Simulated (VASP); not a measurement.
Write the native input for VASP 6.6.1 that does the following.

* Task: dielectric tensor
* Functional: PBE
* Potentials or basis: VASP PAW PBE potentials, release 64 (Mg, Zn, O)
* Cutoff: 520 eV
* k mesh: 8 × 8 × 8
* Occupations: gaussian, width 0.01 eV
* Spin: no spin polarisation
* Dipole correction: no
* Further INCAR settings: ALGO = Fast; EDIFF = 1e-08

The structure of MgZnO2 lies in POSCAR:

```
MgZnO2
1.0
    1.5003450122      0.8662245967      4.8749659892
   -1.5003450122      0.8662245967      4.8749659892
    0.0000000000     -1.7324491933      4.8749659892
Mg Zn O
1 1 2
Direct
    0.0000000000      0.0000000000      0.0000000000
    0.5000000000      0.5000000000      0.5000000000
    0.2522540991      0.2522540991      0.2522540991
    0.7477459009      0.7477459009      0.7477459009
```

The cell comes from a database or a generator and needn't be the stable form of this composition.

One way to write it, as run:

INCAR

```
SYSTEM = MgZnO2
ALGO = Fast ; EDIFF = 1E-8
ENCUT = 520 ; GGA = PE
ISIF = 2 ; ISMEAR = 0
LASPH = .True. ; LCHARG = .False.
LEPSILON = .True. ; LREAL = .False.
LWAVE = .False. ; NELM = 100
PREC = Accurate ; SIGMA = 0.01
```

KPOINTS

```
k-points
0
Gamma
  8 8 8
  0 0 0
```

Potentials or basis: VASP PAW PBE potentials, release 64 (Mg, Zn, O).

Run with:

```bash
$ cat potpaw_PBE.64/Mg/POTCAR potpaw_PBE.64/Zn/POTCAR potpaw_PBE.64/O/POTCAR > POTCAR
$ mpirun -np 1 vasp_std > vasp.out
```

Results of the run:

```
Band gap on the k mesh                  : 2.65 eV, indirect (least direct gap 2.98 eV)
Electronic dielectric tensor (diagonal) : 3.99, 3.99, 3.92
Born charges (mean of the diagonal)     : Mg +2.11; Zn +2.21; O -2.16 e
```

Wall time 7.8 min on 1 thread of Intel(R) Xeon(R) 6975P-C (Granite Rapids), with other jobs on the host, peak memory 0.46 GiB.
